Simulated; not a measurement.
# Al2O3 (Corundum): a point defect seen from the nuclei (As on an O site), part 2 of 2

Aim: the field gradients at and around a point defect: As on an O site in Al2O3 (Corundum), cell charge -1. The cell is a supercell built from a refined structure from the COD. Planned: a single point, then a relaxation.

DFT, PBE, plane-wave PAW, default files, scalar-relativistic. Earlier steps stand in the parts before.

### 3 Ions relaxed

File input.yaml:

```yaml
crystal:
  lattice:
    - [-4.7605, -2.7484759565, 4.3318666667]
    - [4.7605, -2.7484759565, 4.3318666667]
    - [0.0, 5.4969519129, 4.3318666667]
  atoms:
    - { symbol: Al, position: [0.35216, 0.35216, 0.35216] }
    - { symbol: Al, position: [0.85216, 0.85216, 0.35216] }
    - { symbol: Al, position: [0.85216, 0.35216, 0.85216] }
    - { symbol: Al, position: [0.35216, 0.85216, 0.85216] }
    - { symbol: Al, position: [0.14784, 0.14784, 0.14784] }
    - { symbol: Al, position: [0.64784, 0.64784, 0.14784] }
    - { symbol: Al, position: [0.64784, 0.14784, 0.64784] }
    - { symbol: Al, position: [0.14784, 0.64784, 0.64784] }
    - { symbol: Al, position: [0.64784, 0.64784, 0.64784] }
    - { symbol: Al, position: [0.14784, 0.14784, 0.64784] }
    - { symbol: Al, position: [0.14784, 0.64784, 0.14784] }
    - { symbol: Al, position: [0.64784, 0.14784, 0.14784] }
    - { symbol: Al, position: [0.85216, 0.85216, 0.85216] }
    - { symbol: Al, position: [0.35216, 0.35216, 0.85216] }
    - { symbol: Al, position: [0.35216, 0.85216, 0.35216] }
    - { symbol: Al, position: [0.85216, 0.35216, 0.35216] }
    - { symbol: As, position: [0.59666, 0.40334, 0.75] }
    - { symbol: O, position: [0.09666, 0.90334, 0.75] }
    - { symbol: O, position: [0.09666, 0.40334, 0.25] }
    - { symbol: O, position: [0.59666, 0.90334, 0.25] }
    - { symbol: O, position: [0.75, 0.59666, 0.40334] }
    - { symbol: O, position: [0.25, 0.09666, 0.40334] }
    - { symbol: O, position: [0.25, 0.59666, 0.90334] }
    - { symbol: O, position: [0.75, 0.09666, 0.90334] }
    - { symbol: O, position: [0.40334, 0.75, 0.59666] }
    - { symbol: O, position: [0.90334, 0.25, 0.59666] }
    - { symbol: O, position: [0.90334, 0.75, 0.09666] }
    - { symbol: O, position: [0.40334, 0.25, 0.09666] }
    - { symbol: O, position: [0.40334, 0.59666, 0.25] }
    - { symbol: O, position: [0.90334, 0.09666, 0.25] }
    - { symbol: O, position: [0.90334, 0.59666, 0.75] }
    - { symbol: O, position: [0.40334, 0.09666, 0.75] }
    - { symbol: O, position: [0.25, 0.40334, 0.59666] }
    - { symbol: O, position: [0.75, 0.90334, 0.59666] }
    - { symbol: O, position: [0.75, 0.40334, 0.09666] }
    - { symbol: O, position: [0.25, 0.90334, 0.09666] }
    - { symbol: O, position: [0.59666, 0.25, 0.40334] }
    - { symbol: O, position: [0.09666, 0.75, 0.40334] }
    - { symbol: O, position: [0.09666, 0.25, 0.90334] }
    - { symbol: O, position: [0.59666, 0.75, 0.90334] }
total_charge: -1
kpoints:
  mp_grid: { grid: [3, 3, 3] }
scf:
  occupations: { method: fermi_dirac, width: 0.01 }
hamiltonian:
  xc: pbe
  pseudopotentials: { kind: paw }
output:
  forces: true
  stress: true
  populations: true
  efg:
    quadrupole_moments_barn: { Al: 0.1466, As: 0.311, O: -0.02558 }
    contact_densities: true
relax:
  f_tol: 0.03
  max_steps: 40
```

On the command line:

```
$ dft run input.yaml --threads 1 --pin off --max-ram 3072MiB --backend cpu --events-out ev --progress --plain --runs-dir out
```

Log:

```text
Warning: output.stress: scf.convergence.dr2_threshold = 1e-7 eV (the SCF's general default) is looser than the 4e-9 eV advised for a printed stress (1e-10 eV for each atom of the cell: 40). What an SCF threshold leaves in a stress goes as its square root, and in the free energy as the threshold itself, and one threshold admits the most on a small cell: of the crystals measured, under no hybrid functional and no lock of the moments, on runs that ended without the residual-converged pass, on stresses that held no estimate of that error, the worst erred by over 100 MPa in a component at 1e-7 eV an atom and by under 5 at 1e-10. Every solve of this run answers to scf.convergence.dr2_threshold, and the tensor of one is reported: a single SCF on the reported geometry and on this run's grids (its basis.xc_grid and basis.ecutrho_ratio typed), with scf.convergence.dr2_threshold at 4e-9 eV or tighter, prints it and tightens no other solve. Else set scf.convergence.dr2_threshold to 4e-9 eV or tighter. The threshold is an SCF's pass mark: one that does not reach it within its budget of iterations ends unconverged, or closes short of it on a stop that the run arms, and scf.convergence.dr2_threshold's page says what that costs each kind of run
Warning: RAYON_NUM_THREADS=1 ignored (pool sized by the plan → 1); use --threads N
[... 10 set-up lines as earlier in the session ...]
Crystal: 40 atoms, lattice volume = 340.072 Å³
Basis set: ecut = 420 eV, 6681 PW (Γ), exchange–correlation on 96×96×96 points (8 copies of the dense FFT grid, shifted against one another)
Bands: 141, of which v1, the nominal top of the filled ones, is band 101 counted from 1 (100 counted from 0)
[... 2 set-up lines as earlier in the session ...]
k-points: 10 of 27 (time reversal used)
[... 10 set-up lines as earlier in the session ...]
SCF iter   1: F=—  HF=-26539.544001 eV  |F-HF|=—  |Δ(HF+E_count)|=         —  Δρ=1.24e-2  dr2=4.18e-1  ethr=1.77e-3  ⟨swp⟩=7.1  Hψ=6812  notcnv=0  defer=168
preconditioner: auto → Resta (q_TF=auto, 2.501 Å⁻¹)  ε∞=3.6  [insulator: Δε(μ)=3.669 eV  Ē_g=17.314 eV  σ=0.010 eV  W_gap=1.00  n_scr=86 (ndim 8)  ℏωp=27.9 eV  f_vac=0.000  D(μ)=0.00/eV (n_scr^D=0)  ε∞_Penn≈3.6]
SCF iter   2: F=—  HF=-26539.416278 eV  |F-HF|=—  |Δ(HF+E_count)|=   1.28e-1  Δρ=3.43e-3  dr2=3.56e-2  ethr=2.07e-4  ⟨swp⟩=2.2  Hψ=2298  notcnv=0  defer=342
SCF iter   3: F=—  HF=-26539.408594 eV  |F-HF|=—  |Δ(HF+E_count)|=   7.68e-3  Δρ=1.68e-3  dr2=9.49e-3  ethr=1.76e-5  ⟨swp⟩=2.9  Hψ=1859  notcnv=0  defer=342
SCF iter   4: F=—  HF=-26539.405938 eV  |F-HF|=—  |Δ(HF+E_count)|=   2.66e-3  Δρ=2.73e-4  dr2=1.91e-4  ethr=4.70e-6  ⟨swp⟩=2.4  Hψ=2279  notcnv=0  defer=342
SCF iter   5: F=—  HF=-26539.405965 eV  |F-HF|=—  |Δ(HF+E_count)|=   2.75e-5  Δρ=1.97e-4  dr2=9.77e-5  ethr=9.44e-8  ⟨swp⟩=2.0  Hψ=2283  notcnv=0  defer=342
SCF iter   6: F=-26539.405942 eV  HF=-26539.405942 eV  |F-HF|=4.08e-7  |Δ(HF+E_count)|=   2.34e-5  Δρ=2.51e-5  dr2=1.60e-6  ethr=1.11e-8  ⟨swp⟩=3.0  Hψ=4501  notcnv=0
SCF 1 converged in 6 iterations: F = -26539.405942 eV  dr2 = 1.60e-6
relax step   1: F+E_penalty+E_count = -26539.40594218 eV  Δ(F+E_penalty+E_count) = +0.000e0 eV  max|allowed force component| = 8.640e0 eV/Å  Δτ_max = 0.0000 Å  (6 SCF iters, dr2 threshold 2.25e-5 eV, accepted)
[... 11 lines left out ...]
relax step   2: F+E_penalty+E_count = -26543.68967841 eV  Δ(F+E_penalty+E_count) = -4.284e0 eV  max|allowed force component| = 2.838e0 eV/Å  Δτ_max = 0.1901 Å  (6 SCF iters, dr2 threshold 1.00e-4 eV, accepted)
[... 7 lines left out ...]
relax step   3: F+E_penalty+E_count = -26544.63973197 eV  Δ(F+E_penalty+E_count) = -9.501e-1 eV  max|allowed force component| = 6.025e-1 eV/Å  Δτ_max = 0.1120 Å  (5 SCF iters, dr2 threshold 1.00e-4 eV, accepted)
[... 7 lines left out ...]
relax step   4: F+E_penalty+E_count = -26544.73855333 eV  Δ(F+E_penalty+E_count) = -9.882e-2 eV  max|allowed force component| = 2.622e-1 eV/Å  Δτ_max = 0.0838 Å  (5 SCF iters, dr2 threshold 2.27e-5 eV, accepted)
[... 7 lines left out ...]
relax step   5: F+E_penalty+E_count = -26544.75190327 eV  Δ(F+E_penalty+E_count) = -1.335e-2 eV  max|allowed force component| = 6.445e-2 eV/Å  Δτ_max = 0.0148 Å  (5 SCF iters, dr2 threshold 4.30e-6 eV, accepted)
[... 7 lines left out ...]
relax step   6: F+E_penalty+E_count = -26544.75268126 eV  Δ(F+E_penalty+E_count) = -7.780e-4 eV  max|allowed force component| = 6.814e-3 eV/Å  Δτ_max = 0.0031 Å  (5 SCF iters, accepted)
NSCF: frozen V_eff on 10 k-points
the band table was solved once a step of the walk had ended and its energy, with any forces and stress, was formed, with the checks that follow a solve (7703 applications of the Hamiltonian). They found nothing against the state; the energy, forces and stress were not computed again (output.eigenvalues in the input reference)
SCF converged after 5 iterations
Free energy (F): -26544.752681 eV
Harris-Foulkes:  -26544.752681 eV  (|F-HF|=5.32e-9)
Internal energy: -26544.752681 eV  (E = F + TS)
E sigma→0 (E₀):  -26544.752681 eV
Fermi energy:    13.146225 eV
--- Per-component energies (eV) ---
[... 15 lines left out ...]
--- Forces (eV/Å), atoms counted from 1 ---
  atom   1  Al     0.00152502     0.00181546     0.00036135
  atom   2  Al     0.00000433    -0.00283488     0.00083306
  atom   3  Al    -0.00681356     0.00128537     0.00610393
  atom   4  Al    -0.00075935     0.00182080     0.00175083
  atom   5  Al     0.00000433     0.00283488    -0.00083306
  atom   6  Al     0.00152502    -0.00181546    -0.00036135
[... 34 lines left out ...]
  max |Σ_I F_I| component: 1.75e-5 eV/Å
--- Stress (GPa, compression-positive) ---
       20.095211       0.000000       0.000000
        0.000000      22.505596      -4.349940
        0.000000      -4.349965      19.805549
  P = ⅓ Tr σ = 20.8021 GPa (208.021 kbar)
--- PAW observables at the nuclei: V_zz in 10²¹ V/m², potentials from the cell's mean, atoms counted from 1 ---
  atom   1  Al V_zz =    -1.126683   η = 0.7754   by run symmetry: allowed   C_q = -3.9938 MHz
            electrostatic potential = -1231.915542 V   contact ρ = 10078.675782 e/Å³
  atom   2  Al V_zz =    -1.179126   η = 0.3221   by run symmetry: allowed   C_q = -4.1797 MHz
            electrostatic potential = -1232.230740 V   contact ρ = 10078.751785 e/Å³
  atom   3  Al V_zz =    -4.841935   η = 0.1126   by run symmetry: allowed   C_q = -17.1636 MHz
            electrostatic potential = -1232.946309 V   contact ρ = 10080.587447 e/Å³
  atom   4  Al V_zz =    -1.240586   η = 0.8772   by run symmetry: allowed   C_q = -4.3976 MHz
            electrostatic potential = -1232.277833 V   contact ρ = 10078.757339 e/Å³
  atom   5  Al V_zz =    -1.179126   η = 0.3221   by run symmetry: allowed   C_q = -4.1797 MHz
            electrostatic potential = -1232.230740 V   contact ρ = 10078.751785 e/Å³
  atom   6  Al V_zz =    -1.126683   η = 0.7754   by run symmetry: allowed   C_q = -3.9938 MHz
            electrostatic potential = -1231.915542 V   contact ρ = 10078.675782 e/Å³
  atom   7  Al V_zz =    -4.841935   η = 0.1126   by run symmetry: allowed   C_q = -17.1636 MHz
            electrostatic potential = -1232.946309 V   contact ρ = 10080.587447 e/Å³
  atom   8  Al V_zz =    -1.240586   η = 0.8772   by run symmetry: allowed   C_q = -4.3976 MHz
            electrostatic potential = -1232.277833 V   contact ρ = 10078.757339 e/Å³
  atom   9  Al V_zz =    -5.750988   η = 0.2729   by run symmetry: allowed   C_q = -20.3859 MHz
            electrostatic potential = -1233.368986 V   contact ρ = 10081.296126 e/Å³
  atom  10  Al V_zz =    +1.806976   η = 0.9124   by run symmetry: allowed   C_q = +6.4053 MHz
            electrostatic potential = -1232.557319 V   contact ρ = 10078.948170 e/Å³
  atom  11  Al V_zz =    -0.916514   η = 0.9056   by run symmetry: allowed   C_q = -3.2488 MHz
            electrostatic potential = -1232.187540 V   contact ρ = 10078.762045 e/Å³
  atom  12  Al V_zz =    -1.899226   η = 0.2310   by run symmetry: allowed   C_q = -6.7323 MHz
            electrostatic potential = -1232.116089 V   contact ρ = 10078.666480 e/Å³
  atom  13  Al V_zz =    +1.806976   η = 0.9124   by run symmetry: allowed   C_q = +6.4053 MHz
            electrostatic potential = -1232.557319 V   contact ρ = 10078.948170 e/Å³
  atom  14  Al V_zz =    -5.750988   η = 0.2729   by run symmetry: allowed   C_q = -20.3859 MHz
            electrostatic potential = -1233.368986 V   contact ρ = 10081.296126 e/Å³
  atom  15  Al V_zz =    -0.916514   η = 0.9056   by run symmetry: allowed   C_q = -3.2488 MHz
            electrostatic potential = -1232.187540 V   contact ρ = 10078.762045 e/Å³
  atom  16  Al V_zz =    -1.899226   η = 0.2310   by run symmetry: allowed   C_q = -6.7323 MHz
            electrostatic potential = -1232.116089 V   contact ρ = 10078.666480 e/Å³
  atom  17  As V_zz =    +2.497335   η = 0.6440   by run symmetry: allowed   C_q = +18.7798 MHz
            electrostatic potential = -4521.225206 V   contact ρ = 235481.654795 e/Å³
  atom  18  O  V_zz =    -2.638332   η = 0.1739   by run symmetry: allowed   C_q = +1.6319 MHz
            electrostatic potential = -626.303213 V   contact ρ = 2154.231995 e/Å³
  atom  19  O  V_zz =    -3.979985   η = 0.6440   by run symmetry: allowed   C_q = +2.4617 MHz
            electrostatic potential = -626.080320 V   contact ρ = 2154.413322 e/Å³
  atom  20  O  V_zz =    -3.979985   η = 0.6440   by run symmetry: allowed   C_q = +2.4617 MHz
            electrostatic potential = -626.080320 V   contact ρ = 2154.413322 e/Å³
  atom  21  O  V_zz =    +3.998730   η = 0.8349   by run symmetry: allowed   C_q = -2.4733 MHz
            electrostatic potential = -626.159573 V   contact ρ = 2154.511671 e/Å³
  atom  22  O  V_zz =    -3.317946   η = 0.9945   by run symmetry: allowed   C_q = +2.0522 MHz
            electrostatic potential = -626.054554 V   contact ρ = 2154.149653 e/Å³
  atom  23  O  V_zz =    -6.252624   η = 0.1076   by run symmetry: allowed   C_q = +3.8674 MHz
            electrostatic potential = -626.118199 V   contact ρ = 2154.484414 e/Å³
  atom  24  O  V_zz =    +4.158645   η = 0.4665   by run symmetry: allowed   C_q = -2.5722 MHz
            electrostatic potential = -626.618742 V   contact ρ = 2154.894992 e/Å³
  atom  25  O  V_zz =    -6.252624   η = 0.1076   by run symmetry: allowed   C_q = +3.8674 MHz
            electrostatic potential = -626.118199 V   contact ρ = 2154.484414 e/Å³
  atom  26  O  V_zz =    +4.158645   η = 0.4665   by run symmetry: allowed   C_q = -2.5722 MHz
            electrostatic potential = -626.618742 V   contact ρ = 2154.894992 e/Å³
  atom  27  O  V_zz =    -3.317946   η = 0.9945   by run symmetry: allowed   C_q = +2.0522 MHz
            electrostatic potential = -626.054554 V   contact ρ = 2154.149653 e/Å³
  atom  28  O  V_zz =    +3.998730   η = 0.8349   by run symmetry: allowed   C_q = -2.4733 MHz
            electrostatic potential = -626.159573 V   contact ρ = 2154.511671 e/Å³
  atom  29  O  V_zz =    -3.805201   η = 0.5471   by run symmetry: allowed   C_q = +2.3536 MHz
            electrostatic potential = -625.799968 V   contact ρ = 2154.460677 e/Å³
  atom  30  O  V_zz =    -4.094507   η = 0.4369   by run symmetry: allowed   C_q = +2.5325 MHz
            electrostatic potential = -626.132352 V   contact ρ = 2154.170574 e/Å³
  atom  31  O  V_zz =    -3.300814   η = 0.9457   by run symmetry: allowed   C_q = +2.0416 MHz
            electrostatic potential = -626.569235 V   contact ρ = 2154.891523 e/Å³
  atom  32  O  V_zz =    -3.300814   η = 0.9457   by run symmetry: allowed   C_q = +2.0416 MHz
            electrostatic potential = -626.569235 V   contact ρ = 2154.891523 e/Å³
  atom  33  O  V_zz =    -7.073737   η = 0.2041   by run symmetry: allowed   C_q = +4.3753 MHz
            electrostatic potential = -626.331171 V   contact ρ = 2154.688384 e/Å³
  atom  34  O  V_zz =    +3.163272   η = 0.8779   by run symmetry: allowed   C_q = -1.9566 MHz
            electrostatic potential = -625.629185 V   contact ρ = 2154.201961 e/Å³
  atom  35  O  V_zz =    -3.377682   η = 0.6753   by run symmetry: allowed   C_q = +2.0892 MHz
            electrostatic potential = -626.305221 V   contact ρ = 2154.982660 e/Å³
  atom  36  O  V_zz =    -3.692061   η = 0.6063   by run symmetry: allowed   C_q = +2.2836 MHz
            electrostatic potential = -625.928195 V   contact ρ = 2154.217048 e/Å³
  atom  37  O  V_zz =    -3.377682   η = 0.6753   by run symmetry: allowed   C_q = +2.0892 MHz
            electrostatic potential = -626.305221 V   contact ρ = 2154.982660 e/Å³
  atom  38  O  V_zz =    -3.692061   η = 0.6063   by run symmetry: allowed   C_q = +2.2836 MHz
            electrostatic potential = -625.928195 V   contact ρ = 2154.217048 e/Å³
  atom  39  O  V_zz =    +3.163272   η = 0.8779   by run symmetry: allowed   C_q = -1.9566 MHz
            electrostatic potential = -625.629185 V   contact ρ = 2154.201961 e/Å³
  atom  40  O  V_zz =    -7.073737   η = 0.2041   by run symmetry: allowed   C_q = +4.3753 MHz
            electrostatic potential = -626.331171 V   contact ρ = 2154.688384 e/Å³
--- Band table (eV; the first three rows and the last of 10) ---
[... 4 lines left out ...]
--- Relaxed structure (6 steps of the walk, 6 accepted, 0 SCFs on fresh bases) ---
  F+E_penalty+E_count = -26544.75268126 eV   max|allowed force component| = 6.814e-3 eV/Å
  atoms:
[... 40 lines left out ...]
--- Löwdin populations: 40 sites ---
  site symbol       q [e]
[... 40 lines left out ...]
  spilling = 0.007877 (of n_electrons = 202.000000)
```

Run time: 4.1 min. Hardware: 1 thread of Arm Neoverse V2, shared host; peak memory 0.91 GiB.

Relaxation path:

```
step  energy change (eV)  largest force component (eV/Å)
   1              0.0000                           8.640
   2             -4.2837                           2.838
   3             -5.2338                           0.603
   4             -5.3326                           0.262
   5             -5.3460                           0.064
   6             -5.3467                           0.007
```

Atom 14 and its like (Al) moved farthest, 0.329 Å; the mean move was 0.092 Å.

State: gap on the mesh 3.23 eV, largest force 0.009 eV/Å, pressure 20.8 GPa.

What changed since step 2 (V_zz in 10²¹ V/m²; 10 of 22 rows, with the four largest changes of size):

```
site   atoms  V_zz, PBE  V_zz, PBE relaxed  η, PBE  η, PBE relaxed
  As      17       6.46               2.50    0.61            0.64
 Al9   9, 14      -6.83              -5.75    0.07            0.27
 Al3    3, 7      -5.28              -4.84    0.09            0.11
 O24  24, 26       3.66               4.16    0.85            0.47
 O31  31, 32      -3.06              -3.30    0.35            0.95
 O35  35, 37      -3.56              -3.38    0.75            0.68
 O33  33, 40      -5.07              -7.07    0.38            0.20
 O21  21, 28      -3.57               4.00    0.83            0.83
 O23  23, 25      -4.58              -6.25    0.33            0.11
Al12  12, 16       0.63              -1.90    0.81            0.23
```

The printed gradients, by site: 11 of 22, those nearest the defect, the farthest of each element and the two largest gradients.

```
site   atoms  distance from the defect (Å)  V_zz (10²¹ V/m²)     η     C_Q (MHz)
  As      17                          0.00              2.50  0.64   18.8 (⁷⁵As)
 Al9   9, 14                          2.10             -5.75  0.27  -20.4 (²⁷Al)
 Al3    3, 7                          2.19             -4.84  0.11  -17.2 (²⁷Al)
 O33  33, 40                          2.76             -7.07  0.20    4.38 (¹⁷O)
 O24  24, 26                          2.77              4.16  0.47   -2.57 (¹⁷O)
 O31  31, 32                          2.78             -3.30  0.95    2.04 (¹⁷O)
 O23  23, 25                          2.84             -6.25  0.11    3.87 (¹⁷O)
 O35  35, 37                          2.88             -3.38  0.68    2.09 (¹⁷O)
 O21  21, 28                          2.98              4.00  0.83   -2.47 (¹⁷O)
 Al2    2, 5                          4.48             -1.18  0.32  -4.18 (²⁷Al)
 O19  19, 20                          4.69             -3.98  0.64    2.46 (¹⁷O)
```

Direction of the V_zz axis (Cartesian unit vector):

```
site  atom      x      y      z
 Al1     1   0.83   0.56   0.03
 Al2     2   0.61  -0.60   0.51
 Al3     3   0.84   0.01  -0.54
 Al4     4  -0.43   0.85  -0.30
 Al9     9  -0.38   0.74  -0.56
Al12    12   0.53   0.75   0.40
  As    17   0.00   0.85   0.52
 O18    18   0.00   0.68   0.73
```

The sizes of the gradients above 0.15 moved by 16 % in the median, over a factor of two at the site that moves most (small gradients counted from 0.15; Al12, 0.63 to -1.90), with a change of sign at O21, Al12, Al1 and others.

### 4 Simulated spectra, from step 3

¹⁷O (I = 5/2, Q = -25.58 mb) at 11.7 T, Larmor frequency 67.6 MHz. Second-order quadrupolar shifts of the central transition; chemical shifts are not computed, so all sites share one zero.

```
site  count  C_Q (MHz)     η  ν_Q (MHz)  δ_QIS (ppm)
 O33      2       4.38  0.20      0.656        -25.5
 O24      2      -2.57  0.47      0.386         -9.3
 O31      2       2.04  0.95      0.306         -7.1
 O23      2       3.87  0.11      0.580        -19.7
 O35      2       2.09  0.68      0.313         -6.6
 O21      2      -2.47  0.83      0.371         -9.9
```

¹⁷O central transition, static powder:

kHz, intensity and a bar:
```
     -7.4          0 
     -6.9          2 #
     -6.4          5 ##
     -5.9          6 ##
     -5.4          6 ##
     -4.9         13 ####
     -4.4         20 ######
     -3.9         20 ######
     -3.4         18 #####
     -2.9         25 ########
     -2.4         38 ###########
     -1.8         55 #################
     -1.3         66 ####################
     -0.8         79 ########################
     -0.3        100 ##############################
      0.2         99 ##############################
      0.7         62 ###################
      1.2         34 ##########
      1.7         16 #####
      2.2         18 ######
      2.7         14 ####
      3.2          6 ##
      3.7          2 #
      4.2          0
```

### 5 Results

The summary covers parts 1 to 2.

| quantity | value |
| --- | --- |
| state (step 3) | gap on the mesh 3.23 eV, largest force 0.009 eV/Å, pressure 20.8 GPa |
| V_zz by site, step 3 (10²¹ V/m²) | As 2.50, Al9 -5.75, Al3 -4.84, O33 -7.07, O24 4.16, O31 -3.30, O23 -6.25, O35 -3.38, … |
| largest C_Q in size, step 3 | 20.4 MHz, ²⁷Al at Al9 |
| step 3 (ions relaxed) against step 2 | 16 % in the median, over a factor of two at the site that moves most (small gradients counted from 0.15; Al12, 0.63 to -1.90), with a change of sign at O21, Al12, Al1 and others |

The largest gradient sits at O33 (4 Al at 1.84–2.12 Å; also 2 Al at 3.04–3.28 Å). The runs allow no spin. The relaxation kept the symmetry C2, so a distorted place of lower energy may have been missed. Relaxing moved atoms by up to 0.33 Å and single gradients by over a factor of two in size at the worst site (16 % in the median) (gradients over 0.15 counted), so at some sites the starting positions were a poor guide. At 11.7 T the ¹⁷O line of the largest coupling listed spans about 3.9 kHz under magic-angle spinning and 10 kHz static, from the quadrupolar part alone (no shift anisotropy). The defect repeats with the cell of 40 atoms, so it feels its images: sites between two images don't show the values beside a lone defect, and zeros or small values of η there can come from the images' arrangement. Al and O carry a gradient in the pure host already, so the values there aren't the defect's effect alone. The relaxation keeps the site symmetry 2 of the start, so the impurity can move only along its axis; a start off the site could end lower. A uniform background compensates the cell's charge. The cell keeps the host's lattice, where the PBE pressure is 21 GPa (in a charged cell this depends on the convention for the mean potential).

The gaps are Kohn-Sham values of a semilocal functional, not quasiparticle or optical gaps. Such gaps usually fall short of the measured ones.
